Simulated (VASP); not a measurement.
A calculation with VASP 6.6.1 of Ti3Sn (ASE script, structure typed inline):

Contents of run.py:

```python
from ase import Atoms
from ase.calculators.vasp import Vasp
from ase.dft.bandgap import bandgap

atoms = Atoms(
    ['Sn', 'Ti', 'Ti', 'Ti'],
    cell=[[0.0, 3.3052, 3.3052], [3.3052, 0.0, 3.3052], [3.3052, 3.3052, 0.0]],
    scaled_positions=[[0.5, 0.5, 0.5], [0.0, 0.0, 0.0], [0.25, 0.25, 0.25], [0.75, 0.75, 0.75]],
    pbc=True,
)
calc = Vasp(
    directory='calc',
    xc='pbesol',
    pp='PBE',
    setups='recommended',
    pp_version='54',
    prec='Accurate',
    encut=520,
    ediff=1e-06,
    ismear=0,
    sigma=0.1,
    lreal=False,
    lasph=True,
    nelm=80,
    algo='Normal',
    isif=2,
    lwave=False,
    lcharg=False,
    kpts=[7, 7, 7],
    gamma=True,
)
atoms.calc = calc

print('energy (eV):', atoms.get_potential_energy())
print('free energy (eV):', atoms.get_potential_energy(force_consistent=True))
print('forces (eV/A):')
print(atoms.get_forces())
print('stress (eV/A^3, Voigt):', atoms.get_stress())
print('Fermi level (eV):', calc.get_fermi_level())
gap, top, bottom = bandgap(calc)
print('band gap (eV):', gap, 'from (spin, k, band)', top, 'to', bottom)
```

Potentials or basis: VASP PAW PBE potentials, release 54 (Sn_d, Ti_sv).

The run is started by

```bash
$ python run.py
```

Measurements of this composition are mostly on another form, of space group No. 194.

**Question.** Write the same calculation in another form: native input, structure from a POSCAR.

**Answer.** As run:

File INCAR:

```
PREC = Accurate
ENCUT = 520
EDIFF = 1E-6
ISMEAR = 0
SIGMA = 0.1
LREAL = False
LASPH = True
NELM = 80
ALGO = Normal
ISIF = 2
LWAVE = False
LCHARG = False
GGA = PS
```

The input KPOINTS:

```
regular mesh
0
Gamma
  7 7 7
```

POSCAR

```
Ti3Sn
4.6743
    0.000000000000      0.707100528421      0.707100528421
    0.707100528421      0.000000000000      0.707100528421
    0.707100528421      0.707100528421      0.000000000000
Sn Ti
1 3
Direct
    0.5000000000      0.5000000000      0.5000000000
    0.0000000000      0.0000000000      0.0000000000
    0.2500000000      0.2500000000      0.2500000000
    0.7500000000      0.7500000000      0.7500000000
```

Potentials or basis: VASP PAW PBE potentials, release 54 (Sn_d, Ti_sv).

Command:

```bash
$ cat potpaw_PBE.54/Sn_d/POTCAR potpaw_PBE.54/Ti_sv/POTCAR > POTCAR
$ mpirun -np 1 vasp_std > vasp.out
```

Both were run:

|  | ASE script, structure typed inline | native input, structure from a POSCAR |
| --- | --- | --- |
| Pressure | -5.3 GPa | -5.3 GPa |
| Band gap on the k mesh | none (metal or under the smearing width) | none (metal or under the smearing width) |

Keys that steer only the numerical path or the files written may differ.

Caveat: the PAW data sets were made with another functional, which shifts forces and pressure a little.

Time and hardware: of two timed runs behind this (PBEsol single point; inputs of 4 atoms), the shorter took 26 s of wall time and the longer 32 s, on one MPI rank of Intel Xeon Platinum 8559C (Emerald Rapids). The hosts were shared with other jobs, which can slow a run.
